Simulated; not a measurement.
**TaSnS2: input and output**

The input, for the program (plane waves, PAW):

```yaml
crystal:
  lattice:
    - [1.643194, 2.846094, 0.0]
    - [-1.643194, 2.846094, 0.0]
    - [0.0, 0.0, 17.338735]
  atoms:
    - { symbol: Ta, position: [0.3333, 0.3334, 0.25] }
    - { symbol: Ta, position: [0.6666, 0.6667, 0.75] }
    - { symbol: S, position: [0.0, 0.0, 0.16] }
    - { symbol: S, position: [0.0, 0.0, 0.66] }
    - { symbol: S, position: [0.0, 0.0, 0.34] }
    - { symbol: S, position: [0.0, 0.0, 0.84] }
    - { symbol: Sn, position: [0.0, 0.0, 0.0] }
    - { symbol: Sn, position: [0.0, 0.0, 0.5] }
  symmetry: { tolerance: 0.0003 }
kpoints:
  mp_grid: { grid: [12, 12, 2], shift: [0, 0, 0] }
  band_path:
    path:
      - [0.0, 0.0, 0.0]
      - [0.49999997, -1.3e-07, 0.0]
      - [0.66666654, 0.33333314, 0.0]
      - [0.0, 0.0, 0.0]
      - [0.0, 0.0, 0.5]
      - [0.49999997, -1.3e-07, 0.5]
      - [0.66666654, 0.33333314, 0.5]
      - [0.0, 0.0, 0.5]
      - [0.49999997, -1.3e-07, 0.5]
      - [0.49999997, -1.3e-07, 0.0]
      - [0.66666654, 0.33333314, 0.5]
    npoints: 6
magnetization:
  spin_polarized: false
scf:
  occupations: { method: fermi_dirac }
  lower_state_search: "off"
  max_iter: 200
hamiltonian:
  pseudopotentials: { kind: paw }
  xc: pbe
basis:
  ecutwfc: 420
  fft_grid_basis: typed
output:
  forces: true
  stress: true
  eigenvalues: true
  bader: true
  populations: true
  elf: true
  write_potential: true
  volumetric_format: npy
  dos:
    e_range: [-12, 8]
    de: 0.05
    projected: { site_lists: { S: [S], Sn: [Sn], Ta: [Ta] } }
checkpoint:
  read: saved_state
```

The saved state is an earlier solution for the same cell, perhaps on another mesh. 

Excerpt of what it printed:

```
Free energy (F): -35527.9920 eV
Harris-Foulkes:  -35527.9920 eV  (|F-HF|=2.27e-8)
Internal energy: -35527.9116 eV  (E = F + TS)
E sigma→0 (E₀):  -35527.9518 eV
Entropy (-TS):   -0.0804 eV (-10.052 meV/atom)
Fermi energy:    11.3267 eV
--- Forces (eV/Å), atoms counted from 1 ---
  atom   1  Ta     0.0000     0.0000     0.0000
  atom   2  Ta     0.0000     0.0000     0.0000
  atom   3  S      0.0000     0.0000    -0.1008
  atom   4  S      0.0000     0.0000    -0.1008
  atom   5  S      0.0000     0.0000     0.1008
  atom   6  S      0.0000     0.0000     0.1008
  atom   7  Sn     0.0000     0.0000     0.0000
  atom   8  Sn     0.0000     0.0000     0.0000
--- Stress (GPa, compression-positive) ---
        4.2919       0.0000       0.0000
        0.0000       4.2919       0.0000
        0.0000       0.0000       4.9680
  P = ⅓ Tr σ = 4.5173 GPa (45.173 kbar)
--- Löwdin populations: 8 sites ---
  site symbol       q [e]
     0     Ta     12.6046
     1     Ta     12.6046
     2      S      6.1721
     3      S      6.1721
     4      S      6.1721
     5      S      6.1721
     6     Sn     13.8129
     7     Sn     13.8129
  spilling = 0.0061 (of n_electrons = 78.0000)
--- Bader charges: 8 sites ---
  site symbol  charge [e]  shift [e]
     0     Ta      1.5802     0.0054
     1     Ta      1.5802     0.0054
     2      S     -0.9900     0.0027
     3      S     -0.9900     0.0027
     4      S     -0.9900     0.0027
     5      S     -0.9900     0.0027
     6     Sn      0.3997     0.0001
     7     Sn      0.3997     0.0001
```

Absolute energies hang on the potentials; compare differences alone.

Origin: a database entry at a rescaled volume. 

Timing: the run behind this (8 atoms in its input) took 80 s of wall time on one thread (processor not recorded). The program was a development build.
